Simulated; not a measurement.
# NiPt: the effect of fixed moment

The system is NiPt.

```xyz
2
Lattice="1.3536 0.7815 4.2296 -1.3536 0.7815 4.2296 0.0000 -1.5630 4.2296" Properties=species:S:1:pos:R:3 pbc="T T T"
Pt    0.0000    0.0000    6.3445
Ni    0.0000    0.0000    0.0000
```

The cell comes from a database or a generator and needn't be the stable form of this composition.

Alike in all runs:

```yaml
Program: an electronic-structure code
Task: single point
Functional: PBEsol
Potentials_or_basis: built-in PAW
Cutoff: "420 eV (not typed: the program's choice for these potentials)"
k_mesh: 10 × 10 × 10
Occupations: fermi-dirac, width 0.05 eV
```

One run gave: energy over the lowest run 175.0 meV/atom; pressure -2.7 GPa. Which fixed moment did it use?
A. 2
B. 1.2
C. 0.5
D. 0
E. 0.2

A.

```csv
fixed moment,spin,starting moments,energy over the lowest run (meV/atom),pressure (GPa)
0,"collinear spin, program default start",-,29.7,-8.5
0.2,"collinear spin, ferromagnetic start","[0.0, 0.2] μB",27.4,-8.4
0.5,"collinear spin, ferromagnetic start","[0.0, 0.5] μB",16.9,-8.0
0.8,"collinear spin, ferromagnetic start","[0.0, 0.8] μB",3.9,-7.5
1,"collinear spin, ferromagnetic start","[0.0, 1.0] μB",0.0,-7.1
1.2,"collinear spin, ferromagnetic start","[0.0, 1.2] μB",1.9,-6.6
1.5,"collinear spin, ferromagnetic start","[0.0, 1.5] μB",23.9,-5.5
2,"collinear spin, ferromagnetic start","[0.0, 2.0] μB",175.0,-2.7
```

Caveats: the total moment is fixed, so each spin has its own Fermi level; the PAW data sets come from PBE, with cores solved anew for the run's functional, which leaves a small shift of forces and pressure; the thresholds are loose for stress.

Run times: 8 timed runs behind this (PBEsol single point; inputs of 2 atoms) needed 4.2 to 6.1 s of wall time each (median 5.2 s), on 2 threads of AMD EPYC 7R13 (Zen 3). Launch command: `dft run input.yaml --threads 2 --pin off --max-ram 5632MiB --backend cpu --events-out ev --progress --plain --runs-dir out`. The hosts were shared with other jobs. The program was a development build.
